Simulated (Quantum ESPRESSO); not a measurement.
# Te2W (Pmn2_1) in Quantum ESPRESSO: equation of state

Aim: energy against volume of Te2W in PBE, for its equilibrium volume and stiffness.

Program: Quantum ESPRESSO 7.5. These are calculated values, not measurements. Logs are shortened: lines on timing, memory, paths and dates and some standing lists are left out, and cuts for length are marked.

## Step 1: Starting point

The structure is orthorhombic, space group Pmn2_1 (No. 31). Conventional cell: a = 3.496 Å, b = 6.282 Å, c = 14.070 Å, α = 90.00°, β = 90.00°, γ = 90.00°. W (site symmetry m) has 6 Te at 2.71 to 2.82 Å and 2 W at 2.86 Å as nearest neighbours. Around W (site symmetry m) lie 6 Te at 2.71 to 2.82 Å and 2 W at 2.86 Å. Te (site symmetry m) has 3 W at 2.71 to 2.72 Å as nearest neighbours. Te (site symmetry m) is surrounded by 3 W at 2.81 Å. Te (site symmetry m) has 3 W at 2.71 Å as nearest neighbours. Te (site symmetry m) has 3 W at 2.82 Å as nearest neighbours.

## Step 2: Single point, PBE, 24.21 Å³/atom

File pw.in:

```
&CONTROL
  calculation = 'scf'
  prefix = 'pwscf'
  outdir = './tmp'
  pseudo_dir = './pseudo'
  tprnfor = .true.
  tstress = .true.
  disk_io = 'nowf'
/
&SYSTEM
  ibrav = 0
  nat = 12
  ntyp = 2
  ecutwfc = 55
  ecutrho = 440
  nbnd = 67
  occupations = 'smearing'
  smearing = 'fd'
  degauss = 0.00367493
/
&ELECTRONS
  conv_thr = 2.4d-09
  electron_maxstep = 120
  mixing_beta = 0.5
/
ATOMIC_SPECIES
W    183.8400 W_pbe_v1.2.uspp.F.UPF
Te   127.6000 Te_pbe_v1.uspp.F.UPF
CELL_PARAMETERS angstrom
   3.4246330361    0.0000000000    0.0000000000
   0.0000000000    6.1537599350    0.0000000000
   0.0000000000    0.0000000000   13.7827765496
ATOMIC_POSITIONS crystal
W      0.0000000000    0.9005000000    0.5000000000
W      0.5000000000    0.0995000000    0.0000000000
W      0.5000000000    0.5414000000    0.5149000000
W      0.0000000000    0.4586000000    0.0149000000
Te     0.5000000000    0.8002000000    0.3600000000
Te     0.0000000000    0.1998000000    0.8600000000
Te     0.0000000000    0.8517000000    0.1107000000
Te     0.5000000000    0.1483000000    0.6107000000
Te     0.5000000000    0.3559000000    0.1551000000
Te     0.0000000000    0.6441000000    0.6551000000
Te     0.0000000000    0.2941000000    0.4035000000
Te     0.5000000000    0.7059000000    0.9035000000
K_POINTS automatic
8 5 2 0 0 0
```

Potentials or basis: SSSP 1.3 efficiency PBE.

Launch:

```bash
$ OMP_NUM_THREADS=1 mpirun -n 2 pw.x -nk 2 -in pw.in > pw.out
```

pw.out:

```text
This program is part of the open-source Quantum ESPRESSO suite
     for quantum simulation of materials; please cite
[... 6 lines left out ...]
     using ibrav=0 with symmetry is DISCOURAGED, use correct ibrav instead

     K-points division:     npool     =       2
     Subspace diagonalization in iterative solution of the eigenvalue problem:
     a serial algorithm will be used

     G-vector sticks info
     --------------------
     sticks:   dense  smooth     PW     G-vecs:    dense   smooth      PW
     Sum        2639    1321    381               305623   107959   16691

     Using Slab Decomposition

     bravais-lattice index     =            0
     lattice parameter (alat)  =       6.4716  a.u.
     unit-cell volume          =    1960.1437 (a.u.)^3
     number of atoms/cell      =           12
     number of atomic types    =            2
     number of electrons       =       104.00
     number of Kohn-Sham states=           67
     kinetic-energy cutoff     =      55.0000  Ry
     charge density cutoff     =     440.0000  Ry
     scf convergence threshold =      2.4E-09
     mixing beta               =       0.5000
     number of iterations used =            8  plain     mixing
     Exchange-correlation= SLA  PW   PBE  PBE
                           (   1   4   3   4   0   0   0)

     celldm(1)=   6.471619  celldm(2)=   0.000000  celldm(3)=   0.000000
     celldm(4)=   0.000000  celldm(5)=   0.000000  celldm(6)=   0.000000

     crystal axes: (cart. coord. in units of alat)
               a(1) = (   1.000000   0.000000   0.000000 )
               a(2) = (   0.000000   1.796911   0.000000 )
               a(3) = (   0.000000   0.000000   4.024600 )

     reciprocal axes: (cart. coord. in units 2 pi/alat)
               b(1) = (  1.000000  0.000000  0.000000 )
               b(2) = (  0.000000  0.556511  0.000000 )
               b(3) = (  0.000000  0.000000  0.248472 )

     PseudoPot. # 1 for W  read from file:
     W_pbe_v1.2.uspp.F.UPF
     Pseudo is Ultrasoft + core correction, Zval = 14.0
     Generated by new atomic code, or converted to UPF format
     Using radial grid of  923 points,  8 beta functions with:
                l(1) =   0
                l(2) =   0
                l(3) =   0
                l(4) =   1
                l(5) =   1
                l(6) =   2
                l(7) =   2
                l(8) =   3
     Q(r) pseudized with  6 coefficients,  rinner =    1.350   1.350   1.350
                                                       1.350   1.350   1.350
                                                       1.350

     PseudoPot. # 2 for Te read from file:
     Te_pbe_v1.uspp.F.UPF
     Pseudo is Ultrasoft + core correction, Zval =  6.0
     Generated by new atomic code, or converted to UPF format
     Using radial grid of  891 points,  5 beta functions with:
                l(1) =   0
                l(2) =   0
                l(3) =   1
                l(4) =   1
                l(5) =   2
     Q(r) pseudized with  6 coefficients,  rinner =    1.800   1.800   1.800
                                                       1.800   1.800

     atomic species   valence    mass     pseudopotential
     W                14.00   183.84000     W ( 1.00)
     Te                6.00   127.60000     Te( 1.00)

      4 Sym. Ops. (no inversion) found ( 2 have fractional translation)

   Cartesian axes

     site n.     atom                  positions (alat units)
         1        W      tau(   1) = (   0.0000000   1.6181181   2.0122998  )
         2        W      tau(   2) = (   0.5000000   0.1787926   0.0000000  )
         3        W      tau(   3) = (   0.5000000   0.9728475   2.0722663  )
         4        W      tau(   4) = (   0.0000000   0.8240633   0.0599665  )
         5        Te     tau(   5) = (   0.5000000   1.4378880   1.4488558  )
         6        Te     tau(   6) = (   0.0000000   0.3590228   3.4611556  )
         7        Te     tau(   7) = (   0.0000000   1.5304289   0.4455232  )
         8        Te     tau(   8) = (   0.5000000   0.2664819   2.4578229  )
         9        Te     tau(   9) = (   0.5000000   0.6395205   0.6242154  )
        10        Te     tau(  10) = (   0.0000000   1.1573902   2.6365152  )
        11        Te     tau(  11) = (   0.0000000   0.5284715   1.6239259  )
        12        Te     tau(  12) = (   0.5000000   1.2684393   3.6362257  )

     number of k points=    30  Fermi-Dirac smearing, width (Ry)=  0.0037
                       cart. coord. in units 2pi/alat
        k(    1) = (   0.0000000   0.0000000   0.0000000), wk =   0.0250000
        k(    2) = (   0.0000000   0.0000000  -0.1242360), wk =   0.0250000
        k(    3) = (   0.0000000   0.1113021   0.0000000), wk =   0.0500000
        k(    4) = (   0.0000000   0.1113021  -0.1242360), wk =   0.0500000
        k(    5) = (   0.0000000   0.2226043   0.0000000), wk =   0.0500000
        k(    6) = (   0.0000000   0.2226043  -0.1242360), wk =   0.0500000
[... 22 lines left out ...]
        k(   29) = (  -0.5000000   0.2226043   0.0000000), wk =   0.0500000
        k(   30) = (  -0.5000000   0.2226043  -0.1242360), wk =   0.0500000

     Dense  grid:   305623 G-vectors     FFT dimensions: (  48,  80, 180)

     Smooth grid:   107959 G-vectors     FFT dimensions: (  32,  60, 128)

     Initial potential from superposition of free atoms

     starting charge     103.5969, renormalised to     104.0000

     negative rho (up, down):  2.563E-01 0.000E+00
     Starting wfcs are   84 randomized atomic wfcs

     Self-consistent Calculation

     iteration #  1     ecut=    55.00 Ry     beta= 0.50
     Davidson diagonalization with overlap
     ethr =  1.00E-02,  avg # of iterations =  2.1

     negative rho (up, down):  2.680E-01 0.000E+00

     total energy              =    -847.97899034 Ry
     estimated scf accuracy    <       1.14373551 Ry

     iteration #  2     ecut=    55.00 Ry     beta= 0.50
     Davidson diagonalization with overlap
     ethr =  1.10E-03,  avg # of iterations =  3.3

     negative rho (up, down):  2.673E-01 0.000E+00

     total energy              =    -847.89440141 Ry
     estimated scf accuracy    <       5.48719877 Ry

     iteration #  3     ecut=    55.00 Ry     beta= 0.50
     Davidson diagonalization with overlap
     ethr =  1.10E-03,  avg # of iterations =  2.2

     negative rho (up, down):  2.748E-01 0.000E+00

     total energy              =    -848.52566798 Ry
     estimated scf accuracy    <       0.03428724 Ry

     iteration #  4     ecut=    55.00 Ry     beta= 0.50
     Davidson diagonalization with overlap
     ethr =  3.30E-05,  avg # of iterations =  6.2
[... 64 lines left out ...]
     negative rho (up, down):  2.761E-01 0.000E+00

     total energy              =    -848.54469648 Ry
     estimated scf accuracy    <       0.00000010 Ry

     iteration # 12     ecut=    55.00 Ry     beta= 0.50
     Davidson diagonalization with overlap
     ethr =  1.01E-10,  avg # of iterations =  6.1

     negative rho (up, down):  2.761E-01 0.000E+00

     total energy              =    -848.54469661 Ry
     estimated scf accuracy    <       0.00000006 Ry

     iteration # 13     ecut=    55.00 Ry     beta= 0.50
     Davidson diagonalization with overlap
     ethr =  5.54E-11,  avg # of iterations =  1.9

     negative rho (up, down):  2.760E-01 0.000E+00

     End of self-consistent calculation

          k = 0.0000 0.0000 0.0000 ( 13529 PWs)   bands (ev):

   -62.8954 -62.8954 -62.8504 -62.8504 -27.3316 -27.3316 -27.2672 -27.2672
   -27.2224 -27.2224 -27.0867 -27.0867 -27.0471 -27.0471 -26.8573 -26.8573
    -2.7041  -2.4429  -1.4748  -0.9922  -0.3814  -0.2065  -0.1874   0.0073
     4.4532   4.5495   4.7275   5.6269   5.8024   6.0651   6.4878   6.6107
     7.3581   8.2890   8.2907   8.3715   8.4393   8.4595   8.6748   8.9453
     9.2430   9.2989   9.6907   9.9020  10.1797  10.4215  10.5809  10.7388
    10.8860  11.1190  11.1452  11.2478  12.1105  12.2191  12.4459  12.4754
    12.6210  13.3634  13.4302  13.7667  13.8867  13.9795  14.4518  14.6601
    14.8502  15.1335  15.1628

          k = 0.0000 0.0000-0.1242 ( 13522 PWs)   bands (ev):

   -62.8954 -62.8954 -62.8504 -62.8504 -27.3316 -27.3316 -27.2672 -27.2672
   -27.2224 -27.2224 -27.0867 -27.0867 -27.0471 -27.0471 -26.8573 -26.8573
    -2.5936  -2.5936  -1.2142  -1.2142  -0.3549  -0.3549  -0.0315  -0.0315
     4.5818   4.5818   5.0105   5.0105   5.8396   5.8396   6.6821   6.6821
     7.9533   7.9533   8.3295   8.3295   8.4494   8.4494   8.6916   8.6916
     9.3161   9.3161   9.7252   9.7252  10.4032  10.4032  10.5088  10.5088
    11.1545  11.1545  11.1703  11.1703  12.1467  12.1467  12.5484  12.5484
    12.8943  12.8943  13.5011  13.5011  13.8180  13.8180  14.9363  14.9363
    15.0562  15.0562  15.0655

          k = 0.0000 0.1113 0.0000 ( 13543 PWs)   bands (ev):

   -62.8953 -62.8953 -62.8504 -62.8504 -27.3287 -27.3287 -27.2669 -27.2669
   -27.2223 -27.2223 -27.0871 -27.0871 -27.0474 -27.0474 -26.8601 -26.8601
    -2.5532  -2.2908  -1.3977  -0.9944  -0.7172  -0.5384  -0.2473  -0.0109
     4.3351   4.7779   5.4302   5.6572   6.0767   6.1471   6.3980   6.8152
     7.4284   7.9083   8.3412   8.4019   8.5754   8.5856   8.5892   8.6195
     9.1052   9.1869   9.6984   9.9021  10.1961  10.3508  10.4601  10.5979
    10.8397  10.8631  10.9604  11.1577  11.7963  12.0196  12.2966  12.3841
    12.4894  13.2577  13.3714  14.0264  14.0325  14.1510  14.6672  14.7252
    14.7537  15.0275  15.3473
[... 303 lines left out ...]
   -62.8706 -62.8706 -62.8693 -62.8693 -27.3967 -27.3967 -27.3906 -27.3906
   -27.1606 -27.1606 -27.1562 -27.1562 -26.9355 -26.9355 -26.9337 -26.9337
    -0.2620  -0.2620  -0.1705  -0.1705   0.2613   0.2613   0.3140   0.3140
     4.4969   4.4969   4.5579   4.5579   5.8076   5.8076   5.9089   5.9089
     7.1831   7.1831   7.3872   7.3872   8.2138   8.2138   8.2479   8.2479
     8.6328   8.6328   8.7013   8.7013   9.0799   9.0799   9.2569   9.2569
     9.9442   9.9442  10.0222  10.0222  12.6312  12.6312  12.7458  12.7458
    13.2318  13.2318  13.3501  13.3501  13.6482  13.6482  13.7927  13.7927
    14.7955  14.7956  15.0752

          k =-0.5000 0.2226-0.1242 ( 13484 PWs)   bands (ev):

   -62.8706 -62.8706 -62.8693 -62.8693 -27.3967 -27.3967 -27.3906 -27.3906
   -27.1606 -27.1606 -27.1562 -27.1562 -26.9355 -26.9355 -26.9337 -26.9337
    -0.2587  -0.2587  -0.1757  -0.1757   0.2780   0.2780   0.2992   0.2992
     4.5016   4.5016   4.5494   4.5494   5.8407   5.8407   5.8856   5.8856
     7.1718   7.1718   7.4161   7.4161   8.0583   8.0583   8.3762   8.3762
     8.5198   8.5198   8.7855   8.7855   9.1694   9.1694   9.2215   9.2215
     9.9429   9.9429  10.0290  10.0290  12.5991  12.5991  12.7479  12.7479
    13.0762  13.0762  13.2975  13.2975  13.5824  13.5824  13.9594  13.9594
    14.8436  14.8438  15.3017

     the Fermi energy is    11.2626 ev

!    total energy              =    -848.54469661 Ry
     estimated scf accuracy    <          1.7E-09 Ry
     smearing contrib. (-TS)   =      -0.00143591 Ry
     internal energy E=F+TS    =    -848.54326070 Ry

     The total energy is F=E-TS. E is the sum of the following terms:
     one-electron contribution =    -386.92870990 Ry
     hartree contribution      =     235.27464400 Ry
     xc contribution           =    -281.54740055 Ry
     ewald contribution        =    -415.34179425 Ry

     convergence has been achieved in  13 iterations

     negative rho (up, down):  2.760E-01 0.000E+00

     Forces acting on atoms (cartesian axes, Ry/au):

     atom    1 type  1   force =     0.00000000    0.00868226    0.00150695
     atom    2 type  1   force =     0.00000000   -0.00868226    0.00150695
     atom    3 type  1   force =     0.00000000   -0.00702543   -0.00191862
     atom    4 type  1   force =     0.00000000    0.00702543   -0.00191862
     atom    5 type  2   force =     0.00000000    0.00336210   -0.06342194
     atom    6 type  2   force =     0.00000000   -0.00336210   -0.06342194
     atom    7 type  2   force =     0.00000000   -0.00198169    0.03282195
     atom    8 type  2   force =    -0.00000000    0.00198169    0.03282195
     atom    9 type  2   force =     0.00000000    0.00398496    0.06193637
     atom   10 type  2   force =     0.00000000   -0.00398496    0.06193637
     atom   11 type  2   force =     0.00000000   -0.00315651   -0.03092471
     atom   12 type  2   force =     0.00000000    0.00315651   -0.03092471

     Total force =     0.141872     Total SCF correction =     0.000134

     Computing stress (Cartesian axis) and pressure

     negative rho (up, down):  2.760E-01 0.000E+00
          total   stress  (Ry/bohr**3)                   (kbar)     P=      116.39
   0.00074001   0.00000000   0.00000000          108.86        0.00        0.00
   0.00000000   0.00078479   0.00000000            0.00      115.45        0.00
   0.00000000   0.00000000   0.00084878            0.00        0.00      124.86

=------------------------------------------------------------------------------=
   JOB DONE.
=------------------------------------------------------------------------------=
```

Wall time 5.6 min (2 MPI ranks of Intel Xeon 6975P-C (Granite Rapids), shared host); peak memory 2.7 GiB.

Results:

| Item | Value |
| --- | --- |
| Free energy | -11545.0387 eV |
| Pressure | 11.6 GPa |
| Largest force | 1.633 eV/Å |
| Band gap on the k mesh | none (metal or under the smearing width) |

Caveat: forces of over 1 eV/Å show positions far from the minimum, so gaps and moduli don't describe the material at rest.

## Step 3: Single point, PBE, 24.72 Å³/atom

pw.in, as its differences from that of step 2:

```diff
@@ -29,5 +29,5 @@
 CELL_PARAMETERS angstrom
-   3.4246330361    0.0000000000    0.0000000000
-   0.0000000000    6.1537599350    0.0000000000
-   0.0000000000    0.0000000000   13.7827765496
+   3.4487509647    0.0000000000    0.0000000000
+   0.0000000000    6.1970977004    0.0000000000
+   0.0000000000    0.0000000000   13.8798415543
 ATOMIC_POSITIONS crystal
```

Potentials or basis: SSSP 1.3 efficiency PBE.

Launch:

```bash
$ OMP_NUM_THREADS=1 mpirun -n 2 pw.x -nk 2 -in pw.in > pw.out
```

Run time: 5.6 min. Hardware: 2 MPI ranks of Intel Xeon 6975P-C (Granite Rapids), shared host; peak memory 2.7 GiB.

The run converged. Its results:

```
Free energy            : -11545.4284 eV
Pressure               : 8.6 GPa
Largest force          : 1.203 eV/Å
Band gap on the k mesh : none (metal or under the smearing width)
```

Caveat: forces of over 1 eV/Å show positions far from the minimum, so gaps and moduli don't describe the material at rest.

## Step 4: Single point, PBE, 25.24 Å³/atom

pw.in, as its differences from that of step 3:

```diff
@@ -29,5 +29,5 @@
 CELL_PARAMETERS angstrom
-   3.4487509647    0.0000000000    0.0000000000
-   0.0000000000    6.1970977004    0.0000000000
-   0.0000000000    0.0000000000   13.8798415543
+   3.4725362058    0.0000000000    0.0000000000
+   0.0000000000    6.2398376558    0.0000000000
+   0.0000000000    0.0000000000   13.9755676245
 ATOMIC_POSITIONS crystal
```

Launch:

```bash
$ OMP_NUM_THREADS=1 mpirun -n 2 pw.x -nk 2 -in pw.in > pw.out
```

It took 5.9 min on 2 MPI ranks of Intel Xeon 6975P-C (Granite Rapids), shared host; peak memory 2.8 GiB.

Results (log left out):

```yaml
Free_energy: -11545.7064 eV
Pressure: 5.8 GPa
Largest_force: 0.807 eV/Å
Band_gap_on_the_k_mesh: none (metal or under the smearing width)
```

Caveat: this functional lacks dispersion, which binds the layers, so the pressure and a relaxed spacing across them are unreliable.

## Step 5: Single point, PBE, 25.75 Å³/atom

pw.in, as its differences from that of step 4:

```diff
@@ -29,5 +29,5 @@
 CELL_PARAMETERS angstrom
-   3.4725362058    0.0000000000    0.0000000000
-   0.0000000000    6.2398376558    0.0000000000
-   0.0000000000    0.0000000000   13.9755676245
+   3.4960000000    0.0000000000    0.0000000000
+   0.0000000000    6.2820000000    0.0000000000
+   0.0000000000    0.0000000000   14.0700000000
 ATOMIC_POSITIONS crystal
```

Launch:

```bash
$ OMP_NUM_THREADS=1 mpirun -n 2 pw.x -nk 2 -in pw.in > pw.out
```

Run time: 5.9 min. Hardware: 2 MPI ranks of Intel Xeon 6975P-C (Granite Rapids), shared host; peak memory 2.8 GiB.

It converged, with:

```
Free energy            : -11545.8842 eV
Pressure               : 3.4 GPa
Largest force          : 0.442 eV/Å
Band gap on the k mesh : none (metal or under the smearing width)
```

Caveat: this functional lacks dispersion, which binds the layers, so the pressure and a relaxed spacing across them are unreliable.

## Step 6: Single point, PBE, 26.27 Å³/atom

pw.in, as its differences from that of step 5:

```diff
@@ -29,5 +29,5 @@
 CELL_PARAMETERS angstrom
-   3.4960000000    0.0000000000    0.0000000000
-   0.0000000000    6.2820000000    0.0000000000
-   0.0000000000    0.0000000000   14.0700000000
+   3.5191529926    0.0000000000    0.0000000000
+   0.0000000000    6.3236038615    0.0000000000
+   0.0000000000    0.0000000000   14.1631815235
 ATOMIC_POSITIONS crystal
```

Potentials or basis: SSSP 1.3 efficiency PBE.

Launch:

```bash
$ OMP_NUM_THREADS=1 mpirun -n 2 pw.x -nk 2 -in pw.in > pw.out
```

Wall time 6.1 min (2 MPI ranks of Intel Xeon 6975P-C (Granite Rapids), shared host); peak memory 2.9 GiB.

The run converged. Its results:

| Quantity | Value |
| --- | --- |
| Free energy | -11545.9723 eV |
| Pressure | 1.2 GPa |
| Largest force | 0.224 eV/Å |
| Band gap on the k mesh | none (metal or under the smearing width) |

Caveat: this functional lacks dispersion, which binds the layers, so the pressure and a relaxed spacing across them are unreliable.

## Step 7: Single point, PBE, 26.78 Å³/atom

pw.in, as its differences from that of step 6:

```diff
@@ -29,5 +29,5 @@
 CELL_PARAMETERS angstrom
-   3.5191529926    0.0000000000    0.0000000000
-   0.0000000000    6.3236038615    0.0000000000
-   0.0000000000    0.0000000000   14.1631815235
+   3.5420052758    0.0000000000    0.0000000000
+   0.0000000000    6.3646673748    0.0000000000
+   0.0000000000    0.0000000000   14.2551528117
 ATOMIC_POSITIONS crystal
```

Launch:

```bash
$ OMP_NUM_THREADS=1 mpirun -n 2 pw.x -nk 2 -in pw.in > pw.out
```

Wall time 6 min (2 MPI ranks of Intel Xeon 6975P-C (Granite Rapids), shared host); peak memory 2.9 GiB.

The run converged. Its results:

| Quantity | Value |
| --- | --- |
| Free energy | -11545.9797 eV |
| Pressure | -0.8 GPa |
| Largest force | 0.306 eV/Å |
| Band gap on the k mesh | none (metal or under the smearing width) |

Caveat: this functional lacks dispersion, which binds the layers, so the pressure and a relaxed spacing across them are unreliable.

## Step 8: Equation of state, PBE

Potentials or basis: SSSP 1.3 efficiency PBE.

No new run: the results of the series are fitted here.

What came out:

| Property | Result |
| --- | --- |
| Equilibrium volume | 26.57 Å³/atom |
| Bulk modulus at fixed shape and positions | 101 GPa |
| Pressure derivative of the bulk modulus | 4.5 |

Energy against volume, from the lowest point:
| volume (Å³/atom) | energy (meV/atom) |
| --- | --- |
| 24.205 | 78.41 |
| 24.720 | 45.95 |
| 25.235 | 22.78 |
| 25.750 | 7.96 |
| 26.265 | 0.62 |
| 26.780 | 0.00 |

Caveat: the cell was scaled at fixed shape and fractional positions, which overstates the stiffness of a crystal with free parameters, most of all of layers and chains; this functional lacks dispersion, which binds the layers, so the pressure and a relaxed spacing across them are unreliable.
